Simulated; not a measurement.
Crystal: CO2.

```
CELL_PARAMETERS angstrom
5.62000 0.00000 0.00000
0.00000 5.62000 0.00000
0.00000 0.00000 5.62000
ATOMIC_POSITIONS crystal
O 0.16700 0.33300 0.66700
O 0.33300 0.66700 0.16700
O 0.66700 0.16700 0.33300
O 0.83300 0.83300 0.83300
O 0.83300 0.66700 0.33300
O 0.66700 0.33300 0.83300
O 0.33300 0.83300 0.66700
O 0.16700 0.16700 0.16700
C 0.00000 0.50000 0.50000
C 0.50000 0.50000 0.00000
C 0.50000 0.00000 0.50000
C 0.00000 0.00000 0.00000
```

Base run:

```yaml
Program: an electronic-structure code
Functional: LDA
Potentials_or_basis: built-in PAW
Cutoff: "420 eV (not typed: the program's choice for these potentials)"
k_mesh: 5 × 5 × 5
Occupations: fermi-dirac, width 0.05 eV
Spin: no spin polarisation
```

Its results: band gap on the k mesh 1.14 eV, direct; pressure -43.4 GPa; largest force 10.214 eV/Å.

The run is repeated on the same cell with these changes: functional from LDA to r2SCAN; cutoff from 420 eV (not typed: the program's choice for these potentials) to 500 eV (not typed: the program's choice for these potentials). What comes out?

Band gap on the k mesh 1.70 eV, direct; pressure -41.2 GPa; largest force 10.432 eV/Å.

r2SCAN gives the wider gap, since meta-GGAs in the generalised Kohn-Sham scheme recover part of the derivative discontinuity.

Caveats: the pressure on the cell as given is tens of GPa; the PAW data sets come from PBE, with cores solved anew for the run's functional, which leaves a small shift of forces and pressure; forces of over 1 eV/Å show positions far from the minimum, so gaps and moduli don't describe the material at rest.

Wall time of the runs with 12 atoms in the input: LDA band structure, 12 s on 4 threads of Arm Neoverse V1; r2SCAN band structure, 21 s on 4 threads of Arm Neoverse V2. Launch command: `dft run input.yaml --threads 4 --pin off --max-ram 11264MiB --backend cpu --events-out ev --progress --plain --runs-dir out`. This isn't a like-for-like benchmark. The hosts were shared, so the times are rough. The program was a development build.
